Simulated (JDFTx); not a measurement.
ThSi2:

```xyz
3
Lattice="3.9850 0.0000 0.0000 -1.9925 3.4511 0.0000 0.0000 0.0000 4.2200" Properties=species:S:1:pos:R:3 pbc="T T T"
Th    0.0000    0.0000    0.0000
Si    1.9925    1.1504    2.1100
Si    0.0000    2.3007    2.1100
```

Below is the output of JDFTx 1.7.0 (patched build) for this cell. Logs are shortened: lines on timing, memory, paths and dates and some standing lists are left out, and cuts for length are marked.

```text
[... set-up lines left out ...]
LCAOMinimize: Iter:   0  F: -178.4202546774062910  |grad|_K:  5.283e-03  alpha:  1.000e+00
	FillingsUpdate:  mu: +0.501053061  nElectrons: 30.000000
LCAOMinimize: Iter:   1  F: -178.5135817652271726  |grad|_K:  4.428e-03  alpha:  9.366e-02  linmin: -1.137e-01  cgtest:  9.620e-01
LCAOMinimize: Encountered beta<0, resetting CG.
[... 23 lines of inner loops ...]
LCAOMinimize: Iter:   9  F: -178.7179194042804795  |grad|_K:  1.093e-06  alpha:  4.088e-01  linmin:  3.219e-05  cgtest: -5.942e-03
	FillingsUpdate:  mu: +0.614286391  nElectrons: 30.000000
LCAOMinimize: Iter:  10  F: -178.7179194179839783  |grad|_K:  9.900e-08  alpha:  5.963e-01  linmin: -1.013e-03  cgtest:  5.781e-03
LCAOMinimize: Converged (|Delta F|<1.000000e-06 for 2 iters).

-------- Electronic minimization -----------
Will mix electronic density at each iteration.
	FillingsUpdate:  mu: +0.614286391  nElectrons: 30.000000
	FillingsUpdate:  mu: +0.584944731  nElectrons: 30.000000
SCF: Cycle:  0   F: -178.837056463424716   dF: -1.191e-01   |Residual|: 7.085e-02   |deigs|: 1.258e-02
	FillingsUpdate:  mu: +0.582243012  nElectrons: 30.000000
SCF: Cycle:  1   F: -178.849953928199682   dF: -1.290e-02   |Residual|: 3.428e-02   |deigs|: 1.970e-02
	FillingsUpdate:  mu: +0.581391666  nElectrons: 30.000000
SCF: Cycle:  2   F: -178.851990632168736   dF: -2.037e-03   |Residual|: 1.088e-02   |deigs|: 1.187e-02
	FillingsUpdate:  mu: +0.581832912  nElectrons: 30.000000
SCF: Cycle:  3   F: -178.852040864500538   dF: -5.023e-05   |Residual|: 7.654e-03   |deigs|: 6.390e-03
	FillingsUpdate:  mu: +0.581599861  nElectrons: 30.000000
SCF: Cycle:  4   F: -178.852251440473339   dF: -2.106e-04   |Residual|: 6.464e-04   |deigs|: 3.257e-03
	FillingsUpdate:  mu: +0.581557225  nElectrons: 30.000000
SCF: Cycle:  5   F: -178.852261313504471   dF: -9.873e-06   |Residual|: 3.248e-04   |deigs|: 1.412e-04
	FillingsUpdate:  mu: +0.581561221  nElectrons: 30.000000
SCF: Cycle:  6   F: -178.852265553098107   dF: -4.240e-06   |Residual|: 1.519e-04   |deigs|: 1.001e-04
	FillingsUpdate:  mu: +0.581564371  nElectrons: 30.000000
SCF: Cycle:  7   F: -178.852268261343397   dF: -2.708e-06   |Residual|: 1.497e-04   |deigs|: 1.932e-05
	FillingsUpdate:  mu: +0.581564245  nElectrons: 30.000000
SCF: Cycle:  8   F: -178.852270112727666   dF: -1.851e-06   |Residual|: 1.248e-04   |deigs|: 1.685e-05
	FillingsUpdate:  mu: +0.581564973  nElectrons: 30.000000
SCF: Cycle:  9   F: -178.852271394287385   dF: -1.282e-06   |Residual|: 1.089e-04   |deigs|: 1.313e-05
	FillingsUpdate:  mu: +0.581561267  nElectrons: 30.000000
[... 25 lines left out ...]
	FillingsUpdate:  mu: +0.581567939  nElectrons: 30.000000
SCF: Cycle: 23   F: -178.852273904268742   dF: -9.086e-09   |Residual|: 1.678e-05   |deigs|: 1.194e-05
	FillingsUpdate:  mu: +0.581567651  nElectrons: 30.000000
SCF: Cycle: 24   F: -178.852273907800736   dF: -3.532e-09   |Residual|: 1.083e-05   |deigs|: 4.796e-06
	FillingsUpdate:  mu: +0.581567653  nElectrons: 30.000000
SCF: Cycle: 25   F: -178.852273910863488   dF: -3.063e-09   |Residual|: 4.347e-06   |deigs|: 4.078e-06
	FillingsUpdate:  mu: +0.581567619  nElectrons: 30.000000
SCF: Cycle: 26   F: -178.852273912820436   dF: -1.957e-09   |Residual|: 1.817e-06   |deigs|: 2.622e-06
	FillingsUpdate:  mu: +0.581567714  nElectrons: 30.000000
SCF: Cycle: 27   F: -178.852273914622060   dF: -1.802e-09   |Residual|: 8.401e-07   |deigs|: 2.315e-06
	FillingsUpdate:  mu: +0.581567695  nElectrons: 30.000000
SCF: Cycle: 28   F: -178.852273916062074   dF: -1.440e-09   |Residual|: 1.345e-06   |deigs|: 1.929e-06
	FillingsUpdate:  mu: +0.581567709  nElectrons: 30.000000
SCF: Cycle: 29   F: -178.852273917209203   dF: -1.147e-09   |Residual|: 1.518e-06   |deigs|: 1.880e-06
	FillingsUpdate:  mu: +0.581567692  nElectrons: 30.000000
SCF: Cycle: 30   F: -178.852273918054948   dF: -8.457e-10   |Residual|: 1.952e-06   |deigs|: 1.949e-06
	FillingsUpdate:  mu: +0.581567694  nElectrons: 30.000000
SCF: Cycle: 31   F: -178.852273918829127   dF: -7.742e-10   |Residual|: 1.851e-06   |deigs|: 2.035e-06
SCF: Converged (|Delta E|<1.000000e-09 for 2 iters).

Setting wave functions to eigenvectors of Hamiltonian
Converging empty states (this may take a while):
EmptyStates: None of the convergence criteria satisfied.
|deigs|: 9.925e-05

# Stress tensor in Cartesian coordinates [Eh/a0^3]:
[  -0.00030873            0            0  ]
[            0  -0.00030873            0  ]
[            0            0 -8.83029e-05  ]

# Ionic positions in lattice coordinates:
ion Th   0.000000000000000   0.000000000000000   0.000000000000000 1
ion Si   0.666666666666667   0.333333333333333   0.500000000000000 1
ion Si   0.333333333333333   0.666666666666667   0.500000000000000 1

# Forces in Cartesian coordinates:
force Th  -0.000000000000000  -0.000000000000000   0.000000000000000 1
force Si  -0.000000000000000  -0.000000000000000   0.000000000000000 1
force Si  -0.000000000000000   0.000000000000000   0.000000000000000 1

# Energy components:
   Eewald =     -118.6560139338226634
       EH =       42.3444934584456405
     Eloc =     -136.3199345964353881
      Enl =      -13.3012993413122054
      Exc =      -21.2765887209096327
 Exc_core =        3.1420318624246337
       KE =       65.2154422941524530
-------------------------------------
     Etot =     -178.8518689774571726
       TS =        0.0004049413719409
-------------------------------------
        F =     -178.8522739188291268

IonicMinimize: Iter:   0  F: -178.852273918829127  |grad|_K:  9.184e-36
IonicMinimize: Converged (|grad|_K<1.000000e-04).

#--- Lowdin population analysis ---
# oxidation-state Th -0.058
# oxidation-state Si +0.107 +0.107

Dumping 'run.eigStats' ...
	eMin: -2.485461 at state 0 ( [ +0.000000 +0.000000 +0.000000 ] spin 0 )
	HOMO: +0.580405 at state 37 ( [ +0.250000 +0.375000 +0.166667 ] spin 0 )
	mu  : +0.581568
	LUMO: +0.582331 at state 5 ( [ +0.000000 +0.125000 +0.166667 ] spin 0 )
	eMax: +0.717060 at state 35 ( [ +0.250000 +0.250000 +0.500000 ] spin 0 )
	HOMO-LUMO gap: +0.001926
	Optical gap  : +0.018043 at state 9 ( [ +0.000000 +0.250000 +0.166667 ] spin 0 )
WARNING: the last solve of the electrons (or of bands or displaced states from it) ended unconverged.
Done!
```

Question: What input gives this log?

Answer: Single point with PBE, no spin polarisation. The files as run (others can give the same):

ThSi2.in
```
lattice \
    7.5305586066    -3.7652793033     0.0000000000 \
    0.0000000000     6.5216550581     0.0000000000 \
    0.0000000000     0.0000000000     7.9746442459
coords-type Lattice
ion Th     0.0000000000     0.0000000000     0.0000000000 1
ion Si     0.6666666667     0.3333333333     0.5000000000 1
ion Si     0.3333333333     0.6666666667     0.5000000000 1

ion-species pseudo/Th.upf
ion-species pseudo/Si.upf
elec-cutoff 35 280
elec-ex-corr gga-PBE
kpoint-folding 8 8 6
elec-smearing Fermi 0.0018374661
elec-n-bands 22
electronic-SCF nIterations 100 energyDiffThreshold 1e-09
electronic-minimize nIterations 30 energyDiffThreshold 1e-7
converge-empty-states yes
forces-output-coords Cartesian

dump-name run.$VAR
dump End Ecomponents EigStats BandEigs Kpoints Forces Stress ElecDensity Dtot KEdensity
```

Potentials or basis: unnamed-code-NC-SR-PBE (Th) + PseudoDojo-SR-PBE-0.5-standard (Si).
Run with:
```bash
$ jdftx -c 1 -i ThSi2.in -o ThSi2.out
```

Caveat: the empty levels aren't tightly converged; spin-orbit coupling is left out, which moves the levels of the heavy elements.

The PBE single point behind this (3 atoms in its input) needed 6 min of wall time on one thread of Intel Xeon Platinum 8488C (Sapphire Rapids). The host was shared, so the time is rough.
